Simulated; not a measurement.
Structures of SrC$_{2}$: which is lowest?

Plane-wave DFT with scalar-relativistic PAW potentials, cutoff 420 eV, Γ-centred meshes chosen by cell and gap, Gaussian smearing with energies taken to zero width. Every cell was relaxed (cell and atoms) in a run of its own, within the symmetry of its start. Functional: PBEsol.

Relaxed structures (starts from databases or built by putting these elements on another compound's sites):
A. C2/c, 6 atoms in the computed cell, a = 6.955 Å, b = 4.368 Å, c = 7.727 Å, β = 107.5°; sites (symmetry × multiplicity) Sr 2 × 4, C 1 × 8; start: database
B. I4/mmm, 3 atoms in the computed cell, a = 4.050 Å, c = 6.744 Å; sites (symmetry × multiplicity) Sr 4/mmm × 2, C 4mm × 4; start: database

Question: Rank them by energy. Could pressure change the order?

Answer:
```csv
structure,group,E − E(lowest) (meV/atom),V (Å³/atom),gap on mesh (eV)
A,C2/c,0.0,18.65,2.03
B,I4/mmm,7.4,18.44,1.42
```

A is lowest, 7 meV/atom under B. The two lowest differ in volume by under 3 %, too little for a first-order estimate of what pressure does to that pair (other pairs aren't weighed here); with rigid cells even 3 % in favour of the higher one would need about 2 GPa. Other structures may lie lower than all of these, and vibrations aren't counted.

Of two timed runs behind this (PBEsol cell relaxation; inputs of 3 to 6 atoms), the shorter took 35 s of wall time and the longer 86 s, on one thread of Arm Neoverse N1 or Intel Xeon Platinum 8259CL (Skylake/Cascade Lake). The hosts were shared with other jobs. The program was a development build.
